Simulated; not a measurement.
Relax this structure to zero stress and force, keeping its symmetry:

```yaml
crystal:
  lattice:
    - [2.40421, -1.38806, 0.00140]
    - [2.40421, 1.38806, 0.00140]
    - [-1.58265, 0.00000, 4.62946]
  atoms:
    - { symbol: Ni, position: [0.00000, 0.00000, 0.00000] }
    - { symbol: O, position: [0.73335, 0.73335, 0.20300] }
    - { symbol: O, position: [0.26665, 0.26665, 0.79700] }
```

Theory: DFT r2SCAN, scalar-relativistic, plane waves, PAW.

Settings: cutoff 500 eV, Γ-centred mesh 12×12×6 on the computed 3-atom cell, Gaussian smearing of 0.02 eV; no spin polarisation.

Task: What does it relax to?

Result: The volume decreases by 0.04 Å³/atom to 10.26 Å³/atom, and the energy changes by under 0.1 meV/atom. Final structure:
```xyz
3
Lattice="2.4044 -1.3883 -0.0013 2.4044 1.3883 -0.0013 -1.5880 0.0000 4.6134" Properties=species:S:1:pos:R:3 pbc="T T T"
Ni    0.0000    0.0000    0.0000
O     3.2064    0.0000    0.9372
O     0.0145    0.0000    3.6735
```

The cell holds layers, and where no dispersion correction was added their binding is poorly described.

Time and hardware: the r2SCAN cell relaxation behind this (3 atoms in its input) took 37 s of wall time on one thread (processor not recorded). The program was a development build.
